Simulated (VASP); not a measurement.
A calculation with VASP 6.6.1 of KCrF3 (native input, structure from a POSCAR):

File INCAR:

```
SYSTEM = KCrF3
  PREC = Accurate
  ENCUT = 520
  EDIFF = 1E-6
  ISMEAR = 0
  SIGMA = 0.1
  LREAL = .False.
  LASPH = .True.
  NELM = 120
  ALGO = Fast
  ISIF = 2
  LWAVE = .False.
  LCHARG = .False.
  ISPIN = 2
  MAGMOM = 3 0 0 0 0
  LORBIT = 11
  LMAXMIX = 4
  GGA = PS
```

Contents of KPOINTS:

```
Automatic mesh
0
Gamma
  6 6 6
  0 0 0
```

Contents of POSCAR:

```
KCrF3
4.2196
    1.000008531614      0.000000000000      0.000000000000
    0.000000000000      1.000008531614      0.000000000000
    0.000000000000      0.000000000000      1.000008531614
Cr K F
1 1 3
Direct
    0.0000000000      0.0000000000      0.0000000000
    0.5000000000      0.5000000000      0.5000000000
    0.0000000000      0.5000000000      0.0000000000
    0.0000000000      0.0000000000      0.5000000000
    0.5000000000      0.0000000000      0.0000000000
```

Potentials or basis: VASP PAW PBE potentials, release 54 (Cr_pv, K_sv, F).

The run is started by

```console
$ cat potpaw_PBE.54/Cr_pv/POTCAR potpaw_PBE.54/K_sv/POTCAR potpaw_PBE.54/F/POTCAR > POTCAR
$ mpirun -np 1 vasp_std > vasp.out
```

Measurements of this composition are mostly on another form, of space group No. 12.

**Question.** Write the same calculation in another form: ASE script, structure typed inline.

**Answer.** As run:

run.py

```python
from ase import Atoms
from ase.calculators.vasp import Vasp
from ase.dft.bandgap import bandgap

atoms = Atoms(
    ['Cr', 'K', 'F', 'F', 'F'],
    cell=[[4.219636, 0.0, 0.0], [0.0, 4.219636, 0.0], [0.0, 0.0, 4.219636]],
    scaled_positions=[[0.0, 0.0, 0.0], [0.5, 0.5, 0.5], [0.0, 0.5, 0.0], [0.0, 0.0, 0.5], [0.5, 0.0, 0.0]],
    pbc=True,
)
atoms.set_initial_magnetic_moments([3.0, 0.0, 0.0, 0.0, 0.0])
calc = Vasp(
    directory='calc',
    xc='pbesol',
    pp='PBE',
    setups='recommended',
    pp_version='54',
    prec='Accurate',
    encut=520,
    ediff=1e-06,
    ismear=0,
    sigma=0.1,
    lreal=False,
    lasph=True,
    nelm=150,
    algo='Normal',
    isif=2,
    lwave=False,
    lcharg=True,
    ispin=2,
    lorbit=11,
    lmaxmix=4,
    lelf=True,
    lvhar=True,
    kpts=[6, 6, 6],
    gamma=True,
    nbands=33,
)
atoms.calc = calc

print('energy (eV):', atoms.get_potential_energy())
print('free energy (eV):', atoms.get_potential_energy(force_consistent=True))
print('forces (eV/A):')
print(atoms.get_forces())
print('stress (eV/A^3, Voigt):', atoms.get_stress())
print('Fermi level (eV):', calc.get_fermi_level())
print('moment (muB):', atoms.get_magnetic_moment())
print('site moments (muB):', atoms.get_magnetic_moments())
gap, top, bottom = bandgap(calc)
print('band gap (eV):', gap, 'from (spin, k, band)', top, 'to', bottom)
```

Potentials or basis: VASP PAW PBE potentials, release 54 (Cr_pv, K_sv, F).

The run is started by

```sh
$ python run.py
```

Both were run:

|  | native input, structure from a POSCAR | ASE script, structure typed inline |
| --- | --- | --- |
| Pressure | -4.6 GPa | -4.6 GPa |
| Band gap on the k mesh | none (metal or under the smearing width) | none (metal or under the smearing width) |
| Net moment | 4.00 μB per cell | 4.00 μB per cell |
| Site moments | Cr +3.71; K +0.00; F +0.01 μB | Cr +3.71; K +0.00; F +0.01 μB |
| Valence electrons inside the program's atomic spheres | Cr 10.44; K 7.54; F 6.07 | Cr 10.44; K 7.54; F 6.07 |

Keys that steer only the numerical path or the files written may differ.

Caveat: the PAW data sets were made with another functional, which shifts forces and pressure a little; a cell with one magnetic atom can't hold antiferromagnetic order, which such compounds often take; semilocal functionals often make such compounds metallic where correlation or magnetic order opens a gap, which also shifts bond lengths.

Of two timed runs behind this (PBEsol single point; inputs of 5 atoms), the shorter needed 92 s of wall time and the longer 95 s, on one MPI rank of Intel Xeon Platinum 8488C (Sapphire Rapids). The hosts were shared, so the times are rough.
